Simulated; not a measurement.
Crystal: InRh.

```xyz
2
Lattice="3.1960 0.0000 0.0000 0.0000 3.1960 0.0000 0.0000 0.0000 3.1960" Properties=species:S:1:pos:R:3 pbc="T T T"
In    1.5980    1.5980    1.5980
Rh    0.0000    0.0000    0.0000
```

- Program: an electronic-structure code
- Task: relaxation of cell and atoms
- Functional: PBEsol0
- Potentials or basis: built-in PAW
- Cutoff: 420 eV (not typed: the program's choice for these potentials)
- k mesh: 4 × 4 × 4
- Occupations: fermi-dirac, width 0.05 eV
- Spin: no spin polarisation

At the start: volume 16.32 Å³/atom.

Problem. How do energy, volume and symmetry change on relaxing?

Solution. It ends after 4 steps and the volume is 15.95 Å³/atom (-2.3 %); space group Pm-3m (No. 221, to 0.05 Å).

The path:
| step | energy change (eV) | largest force (eV/Å) | volume (Å³) |
| --- | --- | --- | --- |
| 1 | 0.0000 | 0.0000 | 32.65 |
| 2 | -0.0101 | 0.0000 | 31.95 |
| 3 | -0.0102 | 0.0000 | 31.90 |
| 4 | -0.0098 | 0.0000 | 31.90 |

Final structure:
```xyz
2
Lattice="3.1714 0.0000 0.0000 0.0000 3.1714 0.0000 0.0000 0.0000 3.1714" Properties=species:S:1:pos:R:3 pbc="T T T"
In    1.5857    1.5857    1.5857
Rh    0.0000    0.0000    0.0000
```

Caveat: the k mesh is coarse (spacing up to 0.49 Å⁻¹), so the values aren't converged, least of all with exact exchange; the plane-wave basis is chosen anew once the cell has moved, so the energies of steps on either side of that aren't comparable; the PAW data sets come from PBE, with cores solved anew for the run's functional, which leaves a small shift of forces and pressure.

Cost: a run of the PBEsol0 cell relaxation behind this (2 atoms in its input) took 30 s of wall time on 2 threads of Arm Neoverse V2, with a peak memory of 0.7 GiB. Command: `dft run input.yaml --threads 2 --pin off --max-ram 5632MiB --backend cpu --events-out ev --progress --plain --runs-dir out`. The host was shared, so the time is rough. The program was a development build.
